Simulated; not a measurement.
Relaxed sheet of HfSeS, cell area A = 11.699 Å²:

```xyz
3
Lattice="3.6754 0.0000 0.0000 -1.8377 3.1830 0.0000 0.0000 0.0000 32.0796" Properties=species:S:1:pos:R:3 pbc="T T F"
S     0.0000    2.1220   14.5227
Hf    1.8377    1.0610   15.9237
Se    0.0000    0.0000   17.5586
```

Theory: DFT PBE+D3(BJ), scalar-relativistic, plane waves, PAW. Cutoff 420 eV; k points 9×9×1 on the computed 3-atom cell (Γ-centred); Gaussian smearing, width 0.02 eV; no spin polarisation. The sheet is isolated along c (Coulomb cut-off).

Under strain along x with y held, atoms relaxed, stress positive in compression; ΔE is the free energy at this smearing, of which the stress is the derivative:

```
strain (%)  σxx (N/m)  σyy (N/m)  ΔE (meV/cell) thickness (Å)
        -2      1.641      0.302          11.75          3.068
        +2     -1.453     -0.286          10.81          3.004
```

**Question.** Which in-plane elastic constants follow from the stresses?

**Answer.** Central differences over Δε = 0.04 give C11 = 77.4 N/m from the stress along the strain and C12 = 14.7 N/m from the stress across it. The sheet is hexagonal, so C22 = C11: Poisson's ratio is C12/C11 = 0.19, Young's modulus (C11² − C12²)/C11 = 75 N/m and the shear modulus (C11 − C12)/2 = 31.3 N/m.

**Question.** Do the energies agree?

**Answer.** The second difference [ΔE(−ε) + ΔE(+ε)]/(A·ε²) = (11.75 + 10.81) meV/(11.699 Å² × 0.0004) × 16.02 N/m per eV/Å² = 77.2 N/m should equal C11 = 77.4 N/m; they differ by 0.2 %, so the two routes agree. The stress in compression and in tension differ in size because of the third-order constants.

**Question.** The unstrained thickness between the outer atoms is 3.036 Å. How does it respond?

**Answer.** d ln t/dε = (3.004 − 3.068)/(3.036 × 0.04) = -0.53: the sheet thins as it is stretched, as its bonds turn towards the plane.

Wall times with 3 atoms in the input, where recorded: PBE+D3(BJ) cell relaxation (2 runs), 13 to 46 s each on 2 to 4 threads; PBE+D3(BJ) relaxation (3 runs), 78 to 91 s each on 2 threads. They ran on Arm Neoverse V1 (where recorded). Launch command of the longest: `dft run input.yaml --threads 2 --pin off --max-ram 6144MiB --backend cpu --events-out ev --progress --plain --runs-dir out`. Each time covers all that its run computed. Some hosts were shared with other jobs. The program was a development build.
